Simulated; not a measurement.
SrCo2As2:

```
CELL_PARAMETERS angstrom
-1.99076 1.99076 5.72436
1.99076 -1.99076 5.72436
1.99076 1.99076 -5.72436
ATOMIC_POSITIONS crystal
Sr 0.00000 0.00000 0.00000
As 0.64865 0.64865 0.00000
As 0.35135 0.35135 0.00000
Co 0.25000 0.75000 0.50000
Co 0.75000 0.25000 0.50000
```

The cell is a database's computed one.

* Program: an electronic-structure code
* Task: relaxation of cell and atoms
* Functional: LDA
* Potentials or basis: built-in PAW
* Cutoff: 420 eV (not typed: the program's choice for these potentials)
* k mesh: 9 × 9 × 9
* Occupations: fermi-dirac, width 0.05 eV
* Spin: collinear spin, ferromagnetic start
* Starting moments: [0.0, 0.0, 0.0, 2.0, 2.0] μB

At the start: volume 18.15 Å³/atom.

Task: Where does the relaxation end?

Result: It ends after 8 steps and the volume is 16.86 Å³/atom (-7.1 %); space group I4/mmm (No. 139, to 0.05 Å); moment 0.47 μB per cell.

The path:
```csv
step,energy change (eV),largest force (eV/Å),volume (Å³)
1,0.0000,0.0192,90.75
2,-0.1221,0.3547,82.78
3,-0.1406,0.0037,84.30
4,-0.1440,0.0717,84.27
5,-0.1465,0.1506,84.27
6,-0.1495,0.0122,84.38
7,-0.1496,0.0053,84.31
8,-0.1478,0.0055,84.31
```

Final structure:
```xyz
5
Lattice="-1.9071 1.9071 5.7953 1.9071 -1.9071 5.7953 1.9071 1.9071 -5.7953" Properties=species:S:1:pos:R:3 pbc="T T T"
Sr    0.0000    0.0000    0.0000
As    0.0000    0.0000    7.4539
As    0.0000    0.0000    4.1366
Co    1.9071    0.0000    2.8976
Co    0.0000    1.9071    2.8976
```

Caveat: the plane-wave basis is chosen anew once the cell has moved, so the energies of steps on either side of that aren't comparable; the PAW data sets come from PBE, with cores solved anew for the run's functional, which leaves a small shift of forces and pressure.

Cost: the LDA cell relaxation behind this (5 atoms in its input) took 2.6 min (wall time) on 2 threads of AMD EPYC 7R43 (Zen 3), with a peak memory of 0.79 GiB. Command: `dft run input.yaml --threads 2 --pin off --max-ram 5632MiB --backend cpu --events-out ev --progress --plain --runs-dir out`. The host was shared, so the time is rough. The program was a development build.
